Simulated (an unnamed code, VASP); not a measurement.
**CsI in VASP and in the unnamed code**

The input INCAR:

```
SYSTEM = CsI
PREC = Accurate
ENCUT = 520
EDIFF = 1E-7
ISMEAR = -1
SIGMA = 0.05
LREAL = .FALSE.
LASPH = .TRUE.
NELM = 60
ALGO = Normal
ISIF = 2
LWAVE = .FALSE.
LCHARG = .FALSE.
GGA = PE
NBANDS = 15
```

The input KPOINTS:

```
regular mesh
0
G
  6 6 6
  0 0 0
```

Contents of POSCAR:

```
CsI
1.0
    4.5969439277      0.0000000000      0.0000000000
    0.0000000000      4.5969439277      0.0000000000
    0.0000000000      0.0000000000      4.5969439277
Cs I
1 1
Direct
    0.0000000000      0.0000000000      0.0000000000
    0.5000000000      0.5000000000      0.5000000000
```

The input input.yaml:

```yaml
crystal:
  lattice:
    - [4.5969439277, 0.0, 0.0]
    - [0.0, 4.5969439277, 0.0]
    - [0.0, 0.0, 4.5969439277]
  atoms:
    - { symbol: Cs, position: [0.0, 0.0, 0.0] }
    - { symbol: I, position: [0.5, 0.5, 0.5] }
hamiltonian:
  xc: pbe
  pseudopotentials: { kind: nc }
kpoints:
  mp_grid: { grid: [6, 6, 6] }
scf:
  occupations: { method: fermi_dirac, width: 0.05 }
output:
  forces: true
  stress: true
  eigenvalues: true
```

Change from the starting cell: volume scaled by 1.02.

Alike in both runs: task single point; functional PBE; k mesh 6 × 6 × 6; occupations fermi-dirac, width 0.05 eV; no spin polarisation.

|  | VASP | unnamed code |
| --- | --- | --- |
| version | VASP 6.6.1 | unnamed code |
| potentials or method | VASP PAW PBE potentials, release 64 (Cs_sv, I) | unnamed-code NC |
| plane-wave cutoff (eV) | 520 | 952 |
| valence electrons in the cell | 16 | 16 |

The unnamed code gave:

| Quantity | Value |
| --- | --- |
| gap on the k mesh at the Fermi level (eV) | 3.82 |
| least direct gap on the mesh (eV) | 3.91 |
| pressure (GPa) | 0.5 |

What did VASP give for the same quantities?

gap on the k mesh at the Fermi level (eV): 3.81; least direct gap on the mesh (eV): 3.90; pressure (GPa): 0.5.

Caveats: spin-orbit coupling is left out, which moves the levels of the heavy elements. A k mesh can miss the band edges.

Time and hardware:

- unnamed code: 2.3 s of wall time on 2 threads of an Arm Neoverse V2, started by `dft run input.yaml --threads 2 --pin off --max-ram 5120MiB --backend cpu --events-out ev --progress --plain --runs-dir out`.

Each run was timed once on a host shared with other jobs, which can slow it. A time includes anything else that the run computed. The unnamed code was a development build.
